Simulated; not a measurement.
The system is SnS.

```xyz
4
Lattice="2.0740 -5.7400 0.0000 2.0740 5.7400 0.0000 0.0000 0.0000 4.1770" Properties=species:S:1:pos:R:3 pbc="T T T"
Sn    2.0740    4.3624    3.1327
Sn    2.0740   -4.3624    1.0442
S     2.0740    1.7335    3.1327
S     2.0740   -1.7335    1.0442
```

Measurements of this composition are mostly on another form, of space group No. 62.

Program: an electronic-structure code. Alike in all runs: task band structure; potentials or basis built-in PAW; cell as given; cutoff (eV) 420; smearing fermi-dirac 0.05 eV.

Question: Order these runs on this cell by their pressure, lowest first.
A. level PBEsol; spin SOC, no magnetisation; k mesh 5 × 5 × 5
B. level RPBE; spin off; k mesh 7 × 7 × 7
C. level BLYP; spin off; k mesh 7 × 7 × 7

Answer: A (-4.4 GPa), B (0.4 GPa), C (2.8 GPa).

Caveats: the cell was measured hot, at 905 K; the PAW data sets come from PBE, with cores solved anew for the run's functional, which leaves a small shift of forces and pressure.

Wall times with 4 atoms in the input: BLYP band structure, 13 s; RPBE band structure, 13 s; PBEsol band structure with spin-orbit coupling, 2 min. They ran on 2 threads of Intel Xeon at 2.7 GHz. Each time covers all that its run computed. The hosts were shared, so the times are rough. The program was a development build.
